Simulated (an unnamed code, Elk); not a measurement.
# Do two all-electron codes agree on Te?

```
Te
1.0
     4.23410   -2.37120    0.00000
     4.23410    2.37120    0.00000
    -0.13045    0.00000    3.95735
Te
3
Direct
  0.67600 0.67600 0.67500
  0.32400 0.32400 0.32500
  0.00000 0.00000 0.00000
```

Atoms are numbered in the order listed.

The cell comes from COD entry 1533530, which wasn't checked; take it as a given geometry.

No spin–orbit coupling, which matters for the heavy atoms here.

Levels of theory: DFT, PBE, all-electron LAPW, scalar-relativistic (unnamed code); DFT, PBE, all-electron APW+lo, Dirac cores, scalar-relativistic bands (Elk 11.2.3 with local patches).

For LAPW: a Γ-centred 8×8×8 k mesh, Fermi–Dirac smearing of 0.05 eV, basis error target 1 meV/atom, no spin polarisation. Elk uses a Γ-centred 7×7×7 k mesh, Fermi–Dirac smearing of 0.0272 eV, R·Kmax = 8 on the mean sphere radius, lmax = 10.

Levels are in eV from the Fermi level of each run, named by the unnamed code's filling and matched by band index.

Question: Give the gap or its absence and band levels at some symmetry points as each program finds them.

Answer: Gap: none: bands cross the Fermi level, a metal.
| quantity | unnamed code | Elk | difference |
| --- | --- | --- | --- |
| third level below zero at Y2 (-0.500, -0.500, 0.000) | -3.098 | -3.098 | 0.000 |
| highest filled level at Y2 (-0.500, -0.500, 0.000) | -2.314 | -2.320 | -0.006 |
| lowest empty level at Y2 (-0.500, -0.500, 0.000) | 0.434 | 0.432 | -0.002 |
| third empty level at Y2 (-0.500, -0.500, 0.000) | 0.618 | 0.618 | 0.000 |
| third level below zero at D (-0.677, -0.323, 0.500) | -6.153 | -6.158 | -0.005 |
| highest filled level at D (-0.677, -0.323, 0.500) | -0.214 | -0.214 | 0.000 |
| lowest empty level at D (-0.677, -0.323, 0.500) | 0.160 | 0.160 | 0.000 |
| third empty level at D (-0.677, -0.323, 0.500) | 1.105 | 1.105 | 0.000 |
| third level below zero at C (-0.328, 0.328, 0.000) | -2.232 | -2.232 | 0.000 |
| highest filled level at C (-0.328, 0.328, 0.000) | -1.688 | -1.689 | -0.001 |
| lowest empty level at C (-0.328, 0.328, 0.000) | 3.254 | 3.264 | +0.010 |
| third empty level at C (-0.328, 0.328, 0.000) | 3.355 | 3.363 | +0.008 |

Question: How closely do the listed levels (all under 8 eV) agree, and where least?

Answer: On average within 3 meV; the largest difference is 10 meV, for the lowest empty level at C (-0.328, 0.328, 0.000). Mesh, smearing or basis can differ between the runs, so the differences give a measure of numerical error and don't rank the programs.

Wall-clock times with 3 atoms in the input: unnamed code, 1.9 min on one thread (processor not recorded). The unnamed code was a development build.
